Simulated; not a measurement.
A sound run on Fe (Im-3m), volume scaled by 0.95, no spin polarisation (DFT, r2SCAN, PAW with the program's default frozen-core files, scalar-relativistic):

```yaml
crystal:
  lattice:
    - [-1.4185376471, 1.4185376471, 1.4185376471]
    - [1.4185376471, -1.4185376471, 1.4185376471]
    - [1.4185376471, 1.4185376471, -1.4185376471]
  atoms:
    - { symbol: Fe, position: [0.0, 0.0, 0.0] }
kpoints:
  mp_grid: { grid: [14, 14, 14] }
scf:
  occupations: { method: fermi_dirac, width: 0.05 }
hamiltonian:
  xc: r2scan
  pseudopotentials: { kind: paw }
output:
  forces: true
  stress: true
  eigenvalues: true
  write_density: true
  write_potential: true
  elf: true
  volumetric_format: npy
```

It converged in 7 iterations. The run has no spin polarisation. Pressure -26.93 GPa.

The input is then changed, output keys apart:

```diff
-  occupations: { method: fermi_dirac, width: 0.05 }
+  occupations: { method: methfessel_paxton, width: 0.1 }
+basis:
+  xc_grid: 2
```

Question: How does the run end?

Answer: Self-consistency was reached. Free energy -4484.7165 eV against -4484.7290 eV (not comparable, since the functional, the files or the filling changed), cell moment 0.00 μB, pressure -27.19 GPa.
```
Engine: dft
Pseudopotentials: kind: paw
Pseudopotential: Fe, paw, valence charge 16, recommended cutoff 500 eV (meta_gga), Fe.paw
Functional definition: r2SCAN
  parameter k0 = 0.174
  parameter k1 = 0.065
  parameter a1 = 4.9479
  exchange = r2scan_x(k0 = k0, k1 = k1, a1 = a1)
  correlation = r2scan_c
Crystal: 1 atoms, lattice volume = 11.418 Å³
Basis set: ecut = 500 eV, 321 PW (Γ), exchange–correlation on 36×36×36 points (8 copies of the dense FFT grid, shifted against one another)
Bands: 12, of which v1, the nominal top of the filled ones, is band 8 counted from 1 (7 counted from 0)
Symmetry: 48 space group operations
Space group: Im-3m (ITA 229), of the structure as read, at distance tolerance 2.3e-5 Å
k-points: 104 of 2744
Non-local potential: Fe, projectors of the file, l = 0: 3, l = 1: 2, l = 2: 3, l = 3: 1
PAW form: soft (Blöchl's): semilocal exchange-correlation on the pseudo side does not see the compensation charge
PAW frozen core: Fe, regenerated for the run's functional (the file was generated under x = pbe(κ = 0.804, μ = 0.2195149727645171), c = pbe(β = 0.06672455060314922))
PAW one-centre angular grid: Fe, 590 points (default); XC on 160 Gauss nodes
Initial density: superposition of atomic densities (neutral atoms: chi_scale 0, normalization atom), corrected by the library's trained network
Initial wavefunctions: pseudopotential atomic-orbital guess
Functional: x = r2scan, c = r2scan; τ floored in thin density (d = 2e-4 eV/Å³)
[...]
  E_paw        = -1375.365294  (= ΣΔE_a)
  E_vpaw       = -316.528508  (= ΣTr[D̂ρ^β])
  E_aug_tail   = 0.000261  (compensation charges beyond the density's cutoff)
  E_vtau       = 12.139424  (kinetic-family band-sum trace: ∫τ·v_τ [+ j·A + Jᵃ·Aᵃ] dr)
  E_ewald      = -2364.290424
  E_core_change = -0.289475  (= ΣΔE_core)
  E_smearing   = 0.000885  (= −TS)
  E_closure    = 0.000000  (closes the sum)
  Σ components = -4484.716477   (vs F -4484.716477, Δ=0.00e0)
--- Forces (eV/Å), atoms counted from 1 ---
  atom   1  Fe    -0.00000000     0.00000000     0.00000000
  max |Σ_I F_I| component: 6.27e-32 eV/Å
--- Stress (GPa, compression-positive) ---
      -27.187800       0.000000       0.000000
       -0.000000     -27.187800       0.000000
       -0.000000       0.000000     -27.187800
  P = ⅓ Tr σ = -27.1878 GPa (-271.878 kbar)
--- Band table (eV; the first three rows and the last of 104) ---
  k-point 0: bands = ["-72.0912", "-36.5257", "-36.5257", "-36.5257", "9.3394", "16.6125", "16.6125", "16.6125", "18.3944", "18.3944", "43.4638", "43.4638"]
  k-point 1: bands = ["-72.0871", "-36.5479", "-36.5330", "-36.5257", "9.5609", "16.5482", "16.6039", "16.7325", "18.3278", "18.3995", "42.2716", "43.2055"]
  k-point 2: bands = ["-72.0758", "-36.6099", "-36.5533", "-36.5257", "10.2043", "16.3710", "16.5553", "17.0782", "18.1885", "18.4170", "39.6119", "42.2396"]
  k-point 103: bands = ["-71.9505", "-36.8393", "-36.8393", "-36.8393", "14.0735", "14.0735", "19.1999", "19.1999", "19.1999", "28.6009", "28.6009", "28.6009"]
```

Of two timed runs behind this, the shorter took 1.4 s of wall time and the longer 2 s, on one thread of Intel Xeon Platinum 8488C (Sapphire Rapids). Launch command: `dft run input.yaml --threads 1 --pin off --max-ram 3072MiB --backend cpu --events-out ev --progress --plain --runs-dir out`. The hosts were shared, and the program was a development build.
